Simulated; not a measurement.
# Calculated field gradients at the nuclei for Al2ZnS4

The cell is an entry of the Crystallography Open Database (COD), ions relaxed with PBE at fixed cell.

```cif
data_Al2ZnS4
_symmetry_space_group_name_H-M 'Fd-3m:1'
_symmetry_Int_Tables_number 227
_cell_length_a 10.0050
_cell_length_b 10.0050
_cell_length_c 10.0050
_cell_angle_alpha 90.000
_cell_angle_beta 90.000
_cell_angle_gamma 90.000
loop_
_atom_site_label
_atom_site_type_symbol
_atom_site_symmetry_multiplicity
_atom_site_Wyckoff_symbol
_atom_site_fract_x
_atom_site_fract_y
_atom_site_fract_z
Al Al 16 c 0.6250 0.6250 0.1250
Zn Zn 8 b 0.0000 0.0000 0.5000
S S 32 e 0.8656 0.8656 0.3656
```

One atom of each set is listed; the run and its k-mesh use a cell of 14 atoms with edges of 7.07, 7.07, 7.07 Å.

Method: Kohn–Sham DFT, PBE, plane waves and PAW, scalar-relativistic, 420 eV cutoff, Γ-centred 5×5×5 k-points, Fermi–Dirac smearing 0.02 eV.

Conventions: |V_zz| ≥ |V_yy| ≥ |V_xx|, η = (V_xx − V_yy)/V_zz, C_Q = eQV_zz/h.

²⁷Al: I = 5/2, Q = 146.6 mb; ⁶⁷Zn: I = 5/2, Q = 122.0 mb; 33S: I = 3/2, Q = -69.40 mb. Nuclear quadrupole moments: year-2017 set (Pyykkö).

| site | atoms | first shell | V_zz (10²¹ V/m²) | η | C_Q (MHz) |
| --- | --- | --- | --- | --- | --- |
| Al | 4 | 6 S at 2.41 Å | -0.20 | 0.00 | -0.702 |
| Zn | 2 | 4 S at 2.33 Å | 0.00 | – | 0 |
| S | 8 | 1 Zn at 2.33 Å, 3 Al at 2.41 Å | 3.10 | 0.00 | -5.20 |

An axis of threefold or higher order runs through Al and S, so V_zz lies along it and η is zero. Zn sits on a cubic site, where every gradient vanishes.

The run behind this (14 atoms in its input) needed 40 s of wall time on one thread of Arm Neoverse V1. The command was `dft run input.yaml --threads 1 --pin off --max-ram 2560MiB --backend cpu --events-out ev --progress --plain --runs-dir out`. The host was shared, and the program was a development build.
